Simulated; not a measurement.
# Calculated Sb-123 nuclear quadrupole resonance for SbH₃OF₆

Cell: a Materials Project structure (computed, not necessarily an observed phase).

```
Sb H O F
1.0
    -5.11349    5.11349    5.11349
     5.11349   -5.11349    5.11349
     5.11349    5.11349   -5.11349
Sb H O F
4 12 4 24
Direct
  0.50000 0.00000 0.01495
  0.00000 0.01495 0.50000
  0.01495 0.50000 0.00000
  0.48505 0.48505 0.48505
  0.37588 0.97896 0.48928
  0.60308 0.12412 0.61340
  0.52104 0.89692 0.51031
  0.12412 0.61340 0.60308
  0.89692 0.51031 0.52104
  0.97896 0.48928 0.37588
  0.51031 0.52104 0.89692
  0.48928 0.37588 0.97896
  0.61340 0.60308 0.12412
  0.98969 0.88660 0.01072
  0.01072 0.98969 0.88660
  0.88660 0.01072 0.98969
  0.50000 0.00000 0.50684
  0.00000 0.50684 0.50000
  0.50684 0.50000 0.00000
  0.99316 0.99316 0.99316
  0.66547 0.20606 0.25784
  0.54059 0.83453 0.09237
  0.29394 0.95941 0.05177
  0.83453 0.09237 0.54059
  0.95941 0.05177 0.29394
  0.20606 0.25784 0.66547
  0.05177 0.29394 0.95941
  0.25784 0.66547 0.20606
  0.09237 0.54059 0.83453
  0.44823 0.40763 0.24216
  0.24216 0.44823 0.40763
  0.40763 0.24216 0.44823
  0.33104 0.80181 0.76006
  0.47077 0.16896 0.92902
  0.69819 0.02923 0.95825
  0.16896 0.92902 0.47077
  0.02923 0.95825 0.69819
  0.80181 0.76006 0.33104
  0.95825 0.69819 0.02923
  0.76006 0.33104 0.80181
  0.92902 0.47077 0.16896
  0.54175 0.57098 0.73994
  0.73994 0.54175 0.57098
  0.57098 0.73994 0.54175
```

Sites (sets of like atoms) are named by element and the number of their first atom in this list.

The numbers come from a DFT calculation (r2SCAN, plane waves and PAW, scalar-relativistic, 500 eV cutoff, Γ-centred 3×3×3 k-points, Fermi–Dirac smearing 0.02 eV).

Sb-123: I = 7/2, Q = -692.0 mb (year-2017 value). Static lattice, zero field.

Task: The simulated lines lie at 1.58, 3.16, 4.74 MHz. What are |C_Q|, η and |V_zz| at Sb?

Result: For I = 7/2 and η = 0 the lines are |C_Q|/14 times 1, 2 and 3; η shifts the lowest up most. Here |C_Q| = 22.1 MHz, η = 0.00 and |V_zz| = 1.32 × 10²¹ V/m². The calculation gives V_zz positive; the lines don't show the sign. The site has 6 F at 1.90–1.94 Å.

An axis of threefold or higher order runs through Sb, so V_zz lies along it and η is zero.

The largest force is 0.6 eV/Å, so the atoms aren't at the calculated equilibrium and relaxing them would move these values. Without spin–orbit coupling (the program notes it for Sb) the gradients can shift by some per cent, and by up to a factor of two, as the program warns. With these PAW files V_zz is typically within 2 to 3 % of all-electron values, but misses above 10 % occur on Sb.

Time and hardware: the run behind this (44 atoms in its input) needed 2.6 min (wall time) on one thread of Arm Neoverse V1. Command: `dft run input.yaml --threads 1 --pin off --max-ram 2560MiB --backend cpu --events-out ev --progress --plain --runs-dir out`. The host was shared with other jobs. The program was a development build.
